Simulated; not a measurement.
Notes on Na2Ti2Sb2O

```
Sb Na Ti O
1.0
     0.00000    4.20454    0.00000
     4.20454    0.00000    0.00000
     2.10227    2.10227   -8.38252
Sb Na Ti O
2 2 2 1
Direct
  0.12149 0.12149 0.75702
  0.87851 0.87851 0.24298
  0.31880 0.31880 0.36240
  0.68120 0.68120 0.63760
  0.50000 0.00000 0.00000
  0.00000 0.50000 0.00000
  0.50000 0.50000 0.00000
```

Method: PBE, no spin polarisation; PAW, plane waves to 420 eV, 8×8×8 Γ-centred mesh, fermi-dirac occupations (width 0.1 eV), atoms fixed.

What does the stress say?

The pressure is -1.9 GPa (compression positive), so with the atoms held at these fractions the cell would first shrink. The principal stresses -2.4, -2.4, -1.0 GPa differ, so its shape would change too.

Describe some of the short contacts.

Ti–O at 2.10 Å: least valence density 0.47 e/Å³ and ELF 0.14 there. Sb–Ti at 2.93 Å: least valence density 0.24 e/Å³ and ELF 0.25 there. Na–O at 3.04 Å: least valence density 0.04 e/Å³ and ELF 0.02 there, so no covalent bond. These are pseudo-fields; inside the PAW spheres they differ from the all-electron ones.

Is it stable against the elements?

-1.08 eV an atom against the elements' usual phases (free molecules for gases, crystals otherwise, with no correction for O₂ or N₂), so it is bound against them; other compounds may still compete. Relaxing would lower it.

Metal or insulator?

It is a metal, with about 4.1 states/eV a cell as the mean within 0.25 eV of the Fermi level, mostly Ti d (77 %) and Sb p (15 %).

Origin: a database entry at a rescaled volume. Caveats: many states at the Fermi level without spin polarisation, so a magnetic state may lie lower; correlation that this level lacks may open a gap in such a compound.

Time and hardware: the run behind this (7 atoms in its input) took 83 s of wall time on one thread (processor not recorded). The program was a development build.
